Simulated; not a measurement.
Band table of TlBiS₂

```xyz
4
Lattice="2.0315 1.1729 7.2907 -2.0315 1.1729 7.2907 0.0000 -2.3458 7.2907" Properties=species:S:1:pos:R:3 pbc="T T T"
Tl    0.0000    0.0000   10.9360
Bi    0.0000    0.0000    0.0000
S     0.0000    0.0000    5.7392
S     0.0000    0.0000   16.1328
```

Atom numbers follow the list: Tl1, Bi2, S3, S4.

The geometry is COD entry 2209681, unchecked; take it as a test cell. The listed cell was then made from it by scaling, straining or moving an atom.

No spin–orbit coupling, which matters for the heavy atoms here.

These are results of an electronic-structure code, DFT, PBEsol, all-electron LAPW, scalar-relativistic, not measurements.

The runs use a Γ-centred 8×8×8 k mesh, Fermi–Dirac smearing of 0.03 eV, basis error target 1 meV/atom, no spin polarisation.

Path points, in fractions of the reciprocal vectors: Γ (0.000, 0.000, 0.000), T (0.500, 0.500, 0.500), H2 (0.816, 0.184, 0.500), H0 (0.500, -0.184, 0.184), L (0.500, 0.000, 0.000), S0 (0.342, -0.342, 0.000), S2 (0.658, 0.000, 0.342), F (0.500, 0.000, 0.500). Levels in eV from the valence-band top; bands 36 to 58, counted from the lowest band of the run. The gap is 0.24 eV, direct at Γ (so small a gap may close at points that the mesh and path miss).

```
# k(1/Å) point b36 b37 b38 b39 b40 b41 b42 b43 b44 b45 b46 b47 b48 b49 b50 b51 b52 b53 b54 b55 b56 b57 b58
0.000 Γ -14.43 -12.49 -10.83 -10.83 -10.80 -10.73 -10.73 -9.20 -5.52 -2.45 -2.34 -2.34 -1.74 -1.74 0.00 0.24 1.85 1.85 5.47 6.33 6.33 6.54 6.90
0.086 - -14.43 -12.51 -10.83 -10.83 -10.80 -10.73 -10.73 -9.16 -5.58 -2.39 -2.34 -2.34 -1.75 -1.75 -0.14 0.40 1.87 1.87 5.20 6.18 6.18 6.72 6.98
0.172 - -14.41 -12.56 -10.83 -10.83 -10.80 -10.73 -10.73 -9.04 -5.75 -2.32 -2.32 -2.24 -1.77 -1.77 -0.34 0.65 1.94 1.94 4.71 5.89 5.89 6.92 7.12
0.259 - -14.39 -12.62 -10.83 -10.83 -10.80 -10.73 -10.73 -8.90 -5.96 -2.31 -2.31 -2.05 -1.80 -1.80 -0.53 0.89 2.02 2.02 4.25 5.60 5.60 7.01 7.26
0.345 - -14.38 -12.67 -10.83 -10.83 -10.80 -10.73 -10.73 -8.77 -6.13 -2.29 -2.29 -1.88 -1.83 -1.83 -0.68 1.09 2.10 2.10 3.91 5.39 5.39 7.05 7.37
0.431 T -14.37 -12.69 -10.83 -10.83 -10.80 -10.73 -10.73 -8.71 -6.19 -2.29 -2.29 -1.84 -1.84 -1.81 -0.74 1.17 2.13 2.13 3.78 5.31 5.31 7.08 7.31
0.626 - -14.26 -12.62 -10.84 -10.82 -10.79 -10.74 -10.73 -8.82 -6.14 -3.09 -2.74 -2.09 -1.89 -1.12 -0.51 1.35 1.66 2.26 4.42 4.65 5.28 6.83 6.84
0.822 - -13.94 -12.45 -10.87 -10.80 -10.77 -10.75 -10.74 -9.17 -6.03 -3.72 -3.42 -2.43 -2.18 -1.08 -0.94 1.90 1.95 2.67 4.07 4.67 4.99 6.24 6.81
1.017 - -13.44 -12.26 -10.89 -10.78 -10.78 -10.74 -10.70 -9.76 -6.04 -4.01 -3.58 -2.87 -2.65 -1.88 -1.34 2.45 2.84 3.04 3.96 3.99 4.90 5.81 6.90
1.213 - -12.84 -12.17 -10.91 -10.76 -10.75 -10.74 -10.68 -10.40 -6.03 -4.38 -3.84 -2.94 -2.68 -2.56 -1.52 2.65 2.93 3.20 3.86 4.21 4.63 6.00 7.18
1.408 H2 -12.35 -12.25 -11.05 -10.76 -10.74 -10.72 -10.67 -10.66 -5.80 -4.73 -4.33 -3.62 -2.57 -1.76 -1.34 2.21 2.23 3.60 3.61 4.40 5.12 6.76 7.53
1.469 - -12.33 -12.26 -11.06 -10.76 -10.74 -10.72 -10.67 -10.65 -5.77 -4.78 -4.32 -3.68 -2.57 -1.77 -1.21 1.89 2.47 3.47 3.77 4.34 5.18 6.84 7.55
1.529 - -12.31 -12.28 -11.07 -10.76 -10.74 -10.72 -10.67 -10.64 -5.75 -4.83 -4.27 -3.73 -2.55 -1.83 -1.07 1.68 2.64 3.35 3.92 4.21 5.23 6.90 7.56
1.590 - -12.31 -12.28 -11.07 -10.76 -10.74 -10.72 -10.67 -10.64 -5.75 -4.83 -4.27 -3.73 -2.55 -1.83 -1.07 1.68 2.64 3.35 3.92 4.21 5.23 6.90 7.56
1.650 - -12.33 -12.26 -11.06 -10.76 -10.74 -10.72 -10.67 -10.65 -5.77 -4.78 -4.32 -3.68 -2.57 -1.77 -1.21 1.89 2.47 3.47 3.77 4.34 5.18 6.84 7.55
1.710 H0 -12.35 -12.25 -11.05 -10.76 -10.74 -10.72 -10.67 -10.66 -5.80 -4.73 -4.33 -3.62 -2.57 -1.76 -1.34 2.21 2.23 3.60 3.61 4.40 5.12 6.76 7.53
1.824 - -12.34 -12.26 -11.09 -10.78 -10.74 -10.72 -10.66 -10.60 -5.68 -4.76 -4.39 -3.94 -2.66 -1.28 -1.09 1.80 2.04 3.50 3.82 4.31 5.27 7.29 7.40
1.938 - -12.44 -12.31 -11.02 -10.81 -10.73 -10.72 -10.64 -10.53 -5.70 -4.62 -4.26 -4.04 -2.80 -1.05 -1.05 1.65 2.05 3.42 3.97 4.16 5.18 6.65 8.12
2.052 - -12.53 -12.41 -10.90 -10.83 -10.73 -10.71 -10.63 -10.49 -5.81 -4.42 -4.31 -3.54 -2.93 -1.39 -1.17 1.92 2.20 3.37 4.05 4.20 4.95 6.07 8.28
2.165 - -12.59 -12.49 -10.85 -10.80 -10.74 -10.70 -10.62 -10.48 -5.89 -4.53 -3.89 -3.03 -2.90 -1.92 -1.60 2.29 2.36 3.33 4.15 4.48 4.76 5.55 7.43
2.279 L -12.61 -12.51 -10.86 -10.76 -10.74 -10.69 -10.62 -10.48 -5.92 -4.56 -3.62 -3.08 -2.33 -2.21 -2.11 2.31 2.60 3.32 4.18 4.69 4.76 5.30 6.97
2.460 - -13.07 -12.30 -10.86 -10.76 -10.74 -10.70 -10.67 -10.20 -5.83 -4.89 -3.53 -2.78 -2.10 -2.06 -1.93 2.11 2.47 3.25 4.07 4.82 4.83 5.36 7.13
2.641 - -13.61 -12.29 -10.85 -10.76 -10.74 -10.73 -10.70 -9.71 -5.93 -4.68 -3.28 -2.61 -1.96 -1.73 -1.16 1.81 2.26 3.00 4.15 4.82 5.01 5.41 7.54
2.822 - -14.06 -12.38 -10.84 -10.79 -10.76 -10.74 -10.71 -9.35 -5.97 -3.76 -2.91 -2.48 -1.83 -1.42 -1.05 1.66 2.53 2.55 4.14 4.82 5.35 5.69 7.24
3.003 - -14.34 -12.46 -10.83 -10.82 -10.79 -10.73 -10.72 -9.22 -5.71 -2.69 -2.53 -2.34 -1.92 -1.75 -0.46 0.82 2.06 2.44 4.87 5.40 5.87 6.26 6.90
3.183 Γ -14.43 -12.49 -10.83 -10.83 -10.80 -10.73 -10.73 -9.20 -5.52 -2.45 -2.34 -2.34 -1.74 -1.74 0.00 0.24 1.85 1.85 5.47 6.33 6.33 6.54 6.90
3.395 - -14.30 -12.44 -10.83 -10.82 -10.78 -10.73 -10.72 -9.24 -5.77 -2.85 -2.40 -2.36 -2.18 -1.67 -0.56 0.95 2.23 2.57 4.87 4.95 5.60 6.65 6.69
3.606 - -13.91 -12.34 -10.82 -10.80 -10.75 -10.74 -10.68 -9.47 -6.05 -3.95 -3.23 -2.74 -1.96 -1.14 -0.91 1.61 2.57 2.74 4.10 4.36 4.87 6.60 6.64
3.818 - -13.31 -12.25 -10.83 -10.82 -10.76 -10.70 -10.62 -9.99 -5.82 -4.71 -4.26 -3.38 -1.75 -0.98 -0.62 1.40 1.90 2.46 4.27 4.43 5.10 6.68 6.83
4.030 - -12.63 -12.23 -11.00 -10.80 -10.75 -10.70 -10.62 -10.48 -5.49 -4.87 -4.62 -4.07 -2.01 -1.06 -0.99 1.57 2.05 2.56 4.06 4.49 5.36 6.98 7.43
4.241 S0 -12.30 -12.28 -11.07 -10.76 -10.74 -10.72 -10.67 -10.64 -5.75 -4.84 -4.26 -3.74 -2.55 -1.84 -1.05 1.65 2.67 3.34 3.96 4.18 5.23 6.91 7.57
4.299 - -12.30 -12.28 -11.08 -10.76 -10.74 -10.72 -10.67 -10.64 -5.74 -4.81 -4.31 -3.75 -2.56 -1.76 -1.10 1.75 2.52 3.39 3.87 4.28 5.22 6.95 7.57
4.357 - -12.30 -12.28 -11.08 -10.76 -10.74 -10.72 -10.67 -10.64 -5.74 -4.77 -4.37 -3.74 -2.59 -1.61 -1.22 1.96 2.25 3.53 3.72 4.37 5.20 6.97 7.58
4.416 - -12.30 -12.28 -11.08 -10.76 -10.74 -10.72 -10.67 -10.64 -5.74 -4.77 -4.37 -3.74 -2.59 -1.61 -1.22 1.96 2.25 3.53 3.72 4.37 5.20 6.97 7.58
4.474 - -12.30 -12.28 -11.08 -10.76 -10.74 -10.72 -10.67 -10.64 -5.74 -4.81 -4.31 -3.75 -2.56 -1.76 -1.10 1.75 2.52 3.39 3.87 4.28 5.22 6.95 7.57
4.532 S2 -12.30 -12.28 -11.07 -10.76 -10.74 -10.72 -10.67 -10.64 -5.75 -4.84 -4.26 -3.74 -2.55 -1.84 -1.05 1.65 2.67 3.34 3.96 4.18 5.23 6.91 7.57
4.630 - -12.35 -12.34 -11.00 -10.75 -10.75 -10.70 -10.70 -10.62 -5.76 -5.05 -3.96 -3.38 -2.72 -2.07 -1.01 1.37 3.20 3.39 3.85 3.98 5.30 6.36 7.75
4.728 - -12.43 -12.40 -10.96 -10.77 -10.74 -10.71 -10.70 -10.49 -5.68 -5.24 -3.72 -3.30 -2.68 -2.07 -0.89 1.08 2.81 3.20 3.89 4.44 5.49 5.94 8.03
4.825 - -12.53 -12.45 -10.96 -10.78 -10.75 -10.71 -10.70 -10.36 -5.52 -5.38 -3.66 -3.47 -2.36 -1.95 -0.64 0.78 2.23 2.79 4.15 4.84 5.73 5.76 8.32
4.923 - -12.59 -12.48 -10.97 -10.79 -10.76 -10.71 -10.69 -10.26 -5.46 -5.35 -3.69 -3.68 -1.95 -1.86 -0.37 0.47 1.85 2.46 4.16 5.08 5.83 5.94 8.52
5.021 F -12.61 -12.49 -10.98 -10.80 -10.76 -10.71 -10.69 -10.23 -5.49 -5.27 -3.77 -3.71 -1.84 -1.75 -0.24 0.30 1.72 2.33 4.12 5.15 5.91 6.03 8.58
```

Run time: the run behind this (4 atoms in its input) took 1.7 min of wall time on one thread of Intel Xeon Platinum 8259CL (Skylake/Cascade Lake), with a peak memory of 0.72 GiB. Launch command: `dft run input.yaml --threads 1 --pin off --max-ram 4096MiB --backend cpu --events-out ev --progress --plain --runs-dir out`. The host was shared with other jobs. The program was a development build.
